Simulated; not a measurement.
# Alloying HfS2 with Ti

These are results of DFT PBE+D3(BJ), scalar-relativistic, plane waves, PAW, not measurements. Run with 420 eV cutoff, 6×6×6 k-mesh, Gaussian smearing of 0.10 eV, no spin polarisation.

Reference structure (relaxed):

```xyz
9
Lattice="0.0000 0.0000 -5.7704 -5.4088 -3.1228 0.0000 0.0000 6.2455 0.0000" Properties=species:S:1:pos:R:3 pbc="T T T"
Hf    0.0000    0.0000   -5.7704
Hf   -1.8029    3.1228   -5.7704
Hf   -3.6059    0.0000   -5.7704
S    -1.8029    1.0409   -1.4564
S    -3.6059    4.1637   -1.4564
S     0.0000    4.1637   -1.4564
S    -3.6059    2.0818   -4.3140
S    -5.4088   -1.0409   -4.3140
S    -1.8029    5.2046   -4.3140
```

Ti takes some of the 3 Hf sites (atoms counted from 1 in the order above); cell and atoms are relaxed within the symmetry of each ordered start. The mixing energy is per mixed site over the two end members in this structure and cell, which needn't be the stable phases, so a gain doesn't show that the mixture is stable. These are small ordered cells, not random alloys. Gaps are Kohn–Sham gaps over the whole zone.

Spin-orbit coupling is left out, which matters for the bands and energies of heavy elements.

Task: Give the relaxed cell with Ti on sites 1.

Result:
```xyz
9
Lattice="0.0000 0.0000 -5.6960 -5.2970 -3.0582 0.0000 0.0000 6.1165 0.0000" Properties=species:S:1:pos:R:3 pbc="T T T"
Ti    0.0000    0.0000   -5.6960
Hf   -1.7657    3.0582   -5.6960
Hf   -3.5314    0.0000   -5.6960
S    -1.7067    0.9854   -1.4450
S    -3.5903    4.0436   -1.4450
S     0.0000    4.1458   -1.4450
S    -3.5903    2.0729   -4.2510
S    -5.2970   -1.0875   -4.2510
S    -1.7067    5.1311   -4.2510
```
Mixing energy 50.6 meV/site, space group P-31m (162).

Cost: 4 runs of about 7.8 core-minutes in all, on AMD EPYC 7R43 (Zen 3) (shared hosts).